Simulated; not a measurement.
## TlSbTe$_{2}$: levels along high-symmetry lines

```yaml
crystal:
  lattice:
    - [2.21250, 1.27739, 7.76767]
    - [-2.21250, 1.27739, 7.76767]
    - [0.00000, -2.55477, 7.76767]
  atoms:
    - { symbol: Tl, position: [0.00000, 0.00000, 0.00000] }
    - { symbol: Sb, position: [0.50000, 0.50000, 0.50000] }
    - { symbol: Te, position: [0.24300, 0.24300, 0.24300] }
    - { symbol: Te, position: [0.75700, 0.75700, 0.75700] }
```

Atom numbers follow the list: Tl1, Sb2, Te3, Te4.

The cell is COD entry 2310909, as deposited and not checked against the literature; nothing was relaxed.

No spin–orbit coupling, which matters for the heavy atoms here.

Method: DFT, PBEsol, all-electron LAPW, scalar-relativistic.

Settings: a Γ-centred 9×9×9 k mesh, Fermi–Dirac smearing of 0.05 eV, basis error target 1 meV/atom, no spin polarisation.

Points in fractions of the reciprocal vectors of this cell: Γ (0, 0, 0), T (0.5, 0.5, 0.5), H2 (0.815, 0.185, 0.5), H0 (0.5, -0.185, 0.185), L (0.5, 0, 0), S0 (0.342, -0.342, 0), S2 (0.658, 0, 0.342), F (0.5, 0, 0.5). The path runs Γ–T–H2–H0–L–Γ–S0–S2–F. Energies are in eV from the top of the valence band; (×n) counts levels within 4 meV of each other, which need not be degenerate by symmetry.

**Question.** List the levels at T between -5 and 5 eV.

**Answer.** -2.12 (×2), -1.49 (×2), -1.47, -1.00, 0.96 (×2), 1.19, 2.94, 3.52 (×2).

**Question.** List the levels at L between -5 and 5 eV.

**Answer.** -4.47, -3.39, -3.26, -2.64, -2.30, -2.06, 2.07, 2.08, 2.95, 3.22, 3.70, 3.75, 4.47, 4.92.

**Question.** List the levels at H0 between -5 and 5 eV.

**Answer.** -4.54, -4.35, -3.68, -2.62, -1.77, -1.58, 1.44, 1.49, 2.67, 3.47, 4.18.

**Question.** What is the band gap?

**Answer.** 0.03 eV, direct at Γ (so small a gap may close at points that the mesh and path miss).

Kohn–Sham gaps of semilocal functionals usually fall short of measured ones.

The run behind this (4 atoms in its input) took 2 min of wall time on one thread of AMD EPYC 7R43 (Zen 3), with a peak memory of 1 GiB. Launch command: `dft run input.yaml --threads 1 --pin off --max-ram 4096MiB --backend cpu --events-out ev --progress --plain --runs-dir out`. The host was shared, and the program was a development build.
